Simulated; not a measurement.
# SnO2 with Ge replacing Sn — gradients around a point defect

Defect: Ge replacing Sn, neutral cell, 36 atoms; a supercell of SnO2 (rutile type, P4_2/mnm) built from a refined structure from the COD, with the ions relaxed around the defect (PBE).

Space group Pmmm (No. 47); a = 6.7005, b = 6.7005, c = 9.5595 Å.

| site | Wyckoff | site symmetry | x | y | z |
| --- | --- | --- | --- | --- | --- |
| Ge | 1a | mmm | 0.0000 | 0.0000 | 0.0000 |
| Sn2 | 2q | mm2 | 0.0000 | 0.0000 | 0.3284 |
| Sn4 | 1f | mmm | 0.5000 | 0.5000 | 0.0000 |
| Sn5 | 2t | mm2 | 0.5000 | 0.5000 | 0.3327 |
| Sn7 | 2s | mm2 | 0.5000 | 0.0000 | 0.1640 |
| Sn8 | 1d | mmm | 0.5000 | 0.0000 | 0.5000 |
| Sn10 | 2r | mm2 | 0.0000 | 0.5000 | 0.1637 |
| Sn11 | 1g | mmm | 0.0000 | 0.5000 | 0.5000 |
| O13 | 2i | 2mm | 0.2950 | 0.0000 | 0.0000 |
| O14 | 4w | .m. | 0.3055 | 0.0000 | 0.3323 |
| O16 | 2k | 2mm | 0.8036 | 0.5000 | 0.0000 |
| O17 | 4x | .m. | 0.8068 | 0.5000 | 0.3312 |
| O19 | 4v | m.. | 0.5000 | 0.3052 | 0.1664 |
| O20 | 2p | m2m | 0.5000 | 0.3061 | 0.5000 |
| O22 | 4u | m.. | 0.0000 | 0.8126 | 0.1538 |
| O23 | 2n | m2m | 0.0000 | 0.8064 | 0.5000 |

One atom of each set is listed.

Computed with an electronic-structure code: DFT, PBE, plane waves and PAW (field gradients read without the response of the frozen cores, which leaves them typically 4 to 6 % off), scalar-relativistic, 420 eV cutoff, Γ-centred 4×4×3 k-points, Fermi–Dirac smearing 0.01 eV.

V_zz is the principal component of the electric field gradient with the largest magnitude, η = (V_xx − V_yy)/V_zz and C_Q = eQV_zz/h.

Moments used: Q(73Ge) = -196.0 mb; Q(17O) = -25.58 mb. A dash for C_Q marks nuclei without such a moment.

Q: List the sites by distance from the defect with their parameters.

A: The run is not spin-polarised.

```csv
site,atoms alike,distance (Å),V_zz (10²¹ V/m²),η,C_Q (MHz)
Ge,1,0.00,-3.28,0.78,15.6
O22,4,1.93,-12.14,0.34,7.51
O13,2,1.98,-12.34,0.44,7.63
Sn2,2,3.14,7.41,0.12,–
O16,2,3.60,-11.51,0.16,7.12
Sn10,2,3.70,-6.38,0.12,–
Sn8,1,5.84,5.23,0.63,–
O20,2,6.19,-10.85,0.13,6.71
```

The nearest sites are listed, then the nearest (where missing) and the farthest of each element: 8 of 16 sites, with |V_zz| up to 11.30 on the others.

In the pure host the sites of O and Sn aren't cubic and carry a gradient already, which isn't given here, so their values aren't the defect's effect alone.

The impurity has 6 O at 1.93–1.98 Å.

The defect repeats with the cell of 36 atoms, so it feels its images. O16, Sn10, Sn8 and O20 lie about as near to a second image as to the first, so V_zz and η there (zeros too) aren't those beside a lone defect. The relaxation keeps the site symmetry mmm of the start, so the impurity can't leave its site; a start off the site could end lower. Without spin–orbit coupling (the program notes it for Sn) the gradients can shift by some per cent, and by up to a factor of two as the program warns. The cell keeps the host's lattice, and with the defect in it the PBE pressure is 7 GPa.

The run behind this (36 atoms in its input) took 55 s of wall time on 4 threads of Intel Xeon 6975P-C (Granite Rapids), with a peak memory of 2.7 GiB. Command: `dft run input.yaml --threads 4 --pin off --max-ram 8192MiB --backend cpu --events-out ev --progress --plain --runs-dir out`. The machine was shared, and the program was a development build.
